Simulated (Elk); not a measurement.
The system is BaS.

```
Ba S
1.0
     0.00000    3.19375    3.19375
     3.19375    0.00000    3.19375
     3.19375    3.19375    0.00000
Ba S
1 1
Direct
  0.00000 0.00000 0.00000
  0.50000 0.50000 0.50000
```

Base run:

```yaml
Program: Elk 11.2.3 (patched build)
Functional: TB-mBJ
Potentials_or_basis: APW+lo
rgkmax: 8
k_mesh: 7 × 7 × 7
Occupations: fermi-dirac, width 0.05 eV
Spin: no spin polarisation
```

Its results: band gap on the k mesh 3.28 eV, indirect (least direct gap 3.36 eV).

Q: The run is repeated on the same cell with these changes: functional from TB-mBJ to LDA. What comes out?

A: Band gap on the k mesh 2.07 eV, indirect (least direct gap 2.18 eV).

Caveats: spin-orbit coupling is left out, which moves the levels of the heavy elements; this is a model potential without an energy functional, so only levels have meaning (some runs).

A k mesh can miss the band edges.

Wall times with 2 atoms in the input: LDA band structure, 13 s; TB-mBJ band structure, 89 s. They ran on 2 threads of Arm Neoverse V1. Launch command: `OMP_NUM_THREADS=2 elk`. The times give a sense of scale, and aren't a controlled comparison. The hosts were shared with other jobs.
